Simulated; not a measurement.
## Point defect: Tl on a B site in BP

Method: DFT PBE, scalar-relativistic, plane waves, PAW. Settings: 420 eV cutoff, 3×3×3 k-mesh, Gaussian smearing of 0.01 eV, collinear spin in charge +1, -1 alone.

Host crystal, relaxed:

```
CELL_PARAMETERS angstrom
0.00000 2.27410 2.27410
2.27410 0.00000 2.27410
2.27410 2.27410 0.00000
ATOMIC_POSITIONS crystal
B 0.00000 0.00000 0.00000
P 0.25000 0.25000 0.25000
```

Supercell of 16 atoms, rows in host cell vectors: 0 -2 2; 0 0 2; -2 0 2. Atoms relax at the host's cell, keeping the symmetry that the supercell leaves at the site. The cell is small, so energies carry finite-size errors of tenths of an eV. The host's Kohn–Sham gap is 1.25 eV. Atoms are taken from and returned to the elements' standard states. Charged cells are corrected for image charges with the computed static dielectric tensor (mean 9.3) and aligned with the host's potential at far atoms (alignment terms reach 1.53 eV; the program doubts the alignment in some charges, where it is up to 1.53 eV). No band-filling term is added, and the Fermi level counts from the host's valence band top.

Spin-orbit coupling is left out, which matters for the bands and energies of heavy elements.

Defect: Tl on a B site at (0.000, 0.000, 0.000) of the host cell.

(1) What is the formation energy of the neutral defect?

(2) Does the neutral defect carry a moment, and how do its surroundings relax?

(3) Charges +1, 0, -1 were computed. Which is stable where in the gap?

Answers

(1) 8.43 eV.

(2) The neutral run had no spin polarisation, so a moment wasn't tested. The nearest neighbours before are 4 P at 1.97 Å; after relaxation the atoms near the site are 4 P at 2.24 Å; the largest move is 0.27 Å.

(3) Among the charges computed the stable one is +1 at the valence band top, changing to 0 at 0.71 eV. In charge +1, 0, -1 the cell has partly filled bands: a level of the defect may be part filled, the carrier may sit in the host's bands, or levels may cross between the k points, so transitions that involve it are doubtful. Without the alignment that the program doubts, the level (+1/0) would lie at 2.04 eV, outside the gap, so these runs don't decide whether the defect changes charge there. Levels between neighbouring charges: (+1/0) 0.71 eV, (0/-1) 1.65 eV.

Cost: 7 of the runs behind this (inputs of 2 to 16 atoms) took 0.82 to 9.3 s of wall time each (median 5.6 s), on 1 to 8 threads of Arm Neoverse N1 or Intel Xeon 6975P-C (Granite Rapids), where recorded. For example: PBE single point, 1.8 s on 4 threads; PBE relaxation (3 runs), 4.8 to 7.4 s each on 4 threads. This isn't a like-for-like benchmark. Some machines were shared, so the times are rough. The program was a development build.
